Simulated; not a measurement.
**ZrPbO3: enthalpy against pressure**

ZrPbO3, Amm2, a = 4.115 Å, b = 5.862 Å, c = 5.996 Å. The structure is a Materials Project entry; whether it is the stable form wasn't checked. The program: PBEsol, PAW, 420 eV, Γ-centred 6×6×6 mesh on 5 atoms, Gaussian smearing 0.02 eV; no spin polarisation. Cell and atoms are relaxed at each pressure, and no other structure is tried, so the rows at high pressure may lie past a change of phase. y is the enthalpy over the state at zero pressure; there V0 = 14.463 Å³/atom. The pressures are the targets, met within 0.04 GPa.

| P (GPa) | y (eV/atom) |
| --- | --- |
| -3.0 | -0.2741 |
| 0.0 | 0.0000 |
| 3.0 | 0.2678 |
| 8.0 | 0.7025 |
| 15.0 | 1.2900 |
| 30.0 | ? |
| 60.0 | 4.6439 |

Problem. Fit y = c1 P + c2 P² + c3 P³ to the other rows, say what c1 and c2 mean, and predict the missing value.

Solution. Least squares on the rows shown. y = 0.090236 P − 0.00030653 P² + 1.5430×10⁻⁶ P³. Since dH/dP = V, c1 is V0: 0.090236 eV/GPa × 160.2 = 14.456 Å³ against 14.463; c2 = −V0/(2B0) gives B0 = 147 GPa, where a Birch–Murnaghan fit to the volumes of the same runs (not shown) gives 135 GPa: a cubic over this range folds the higher terms into c2. At P = 30.0 the fit asked for gives 2.4729 eV/atom. The run gave 2.4816 eV/atom, so the fit is 0.0087 eV/atom too low, 0.18 % of the span of the series, against an rms of 0.0004 eV/atom on the fitted rows. With a term in P⁴ added, a fit to the same known rows predicts 2.4874 eV/atom, a smaller miss on the other side.

The mesh isn't the same in all rows (6×6×6, 8×8×8). Spin–orbit coupling is left out, which can shift energies with elements as heavy as these.

Cost: 7 runs of about 16 core-minutes in all, on Arm Neoverse V1 (shared hosts).